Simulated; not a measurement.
**YOF: convergence and cost**

One table from this session's results is given with a row withheld; the runs are named, their logs left out.

Method: DFT PBE, scalar-relativistic, plane waves, PAW for the base; runs at other levels say so in their headings and inputs.

1 further run of the same task is left out (set aside as unsound or not needed).

### Starting point

It takes space group P4/nmm (No. 129, tetragonal). The conventional cell has a = 3.832 Å, b = 3.832 Å, c = 5.447 Å, α = 90.00°, β = 90.00°, γ = 90.00°. Y (site symmetry 4mm) is surrounded by 4 O at 2.24 Å and 4 F at 2.48 Å. O (site symmetry -4m2) is surrounded by 4 Y at 2.24 Å. F (site symmetry -4m2) is surrounded by 4 Y at 2.48 Å.

As a file:

```
Y O F
1.0
     3.83227    0.00000    0.00000
     0.00000    3.83227    0.00000
     0.00000    0.00000    5.44666
Y O F
2 2 2
Cartesian
  1.9161 0.0000 3.8752
  0.0000 1.9161 1.5715
  0.0000 0.0000 2.7233
  1.9161 1.9161 2.7233
  1.9161 1.9161 0.0000
  0.0000 0.0000 0.0000
```

Source of the structure: the Materials Project (structure only). It is taken as it stands there.

### The base input

The input, input.yaml:

```yaml
crystal:
  lattice:
    - [3.83226895, 0.0, 0.0]
    - [0.0, 3.83226895, 0.0]
    - [0.0, 0.0, 5.44665878]
  atoms:
    - { symbol: "Y", position: [0.5, 0.0, 0.71147552] }
    - { symbol: "Y", position: [0.0, 0.5, 0.28852448] }
    - { symbol: O, position: [0.0, 0.0, 0.5] }
    - { symbol: O, position: [0.5, 0.5, 0.5] }
    - { symbol: F, position: [0.5, 0.5, 0.0] }
    - { symbol: F, position: [0.0, 0.0, 0.0] }
basis:
  ecutwfc: 420
kpoints:
  mp_grid: { grid: [6, 6, 4] }
hamiltonian:
  xc: pbe
scf:
  occupations: { method: gaussian, width: 0.02 }
output:
  forces: true
  stress: true
  eigenvalues: true
  populations: true
```

Its results, from an earlier run: -1743.6017 eV/atom at zero smearing, pressure 3.02 GPa, largest force 0.070 eV/Å, gap on the mesh 5.15 eV, in 7 SCF cycles and 6.2 s.

Set-up of the first run:

The input, input.yaml:

```yaml
crystal:
  lattice:
    - [3.83226895, 0.0, 0.0]
    - [0.0, 3.83226895, 0.0]
    - [0.0, 0.0, 5.44665878]
  atoms:
    - { symbol: "Y", position: [0.5, 0.0, 0.71147552] }
    - { symbol: "Y", position: [0.0, 0.5, 0.28852448] }
    - { symbol: O, position: [0.0, 0.0, 0.5] }
    - { symbol: O, position: [0.5, 0.5, 0.5] }
    - { symbol: F, position: [0.5, 0.5, 0.0] }
    - { symbol: F, position: [0.0, 0.0, 0.0] }
basis:
  ecutwfc: 420
kpoints:
  mp_grid: { grid: [6, 6, 4] }
hamiltonian:
  xc: lda
scf:
  occupations: { method: gaussian, width: 0.02 }
output:
  forces: true
  stress: true
  eigenvalues: true
```

Started as:

```sh
> dft run input.yaml --threads 1 --pin off --max-ram 2560MiB --backend cpu --events-out ev --progress --plain --runs-dir out
```

Among the steps run: Functional: LDA; Functional: PBEsol; Functional: r2SCAN.

One of the session's tables, all rows but one given; the rest of the session is left out.

It belongs to the step «What the functional changes». 

| functional | gap on the mesh (eV) | largest force (eV/Å) |
| --- | --- | --- |
| PBE | 5.15 | 0.070 |
| LDA | 4.84 | 0.184 |
| PBEsol | 4.97 | 0.157 |
| r2SCAN | ? | ? |

Q: Estimate the row for r2SCAN from the others.

As computed: gap on the mesh (eV): 5.63; largest force (eV/Å): 0.012. In the column «gap on the mesh (eV)» it is the highest.

The gap on the mesh runs from 4.84 eV (LDA) to 5.63 eV (r2SCAN).

Wall-clock times with 6 atoms in the input, where recorded: LDA single point, 4.5 s; PBEsol single point, 4.8 s; r2SCAN single point, 9.4 s; PBE single point (3 runs), 6.2 to 32 s each; PBE single point with spin-orbit coupling, 38 s. They ran on one thread of Intel Xeon Platinum 8259CL (Skylake/Cascade Lake). Each time covers all that its run computed. The hosts were shared, and the program was a development build.
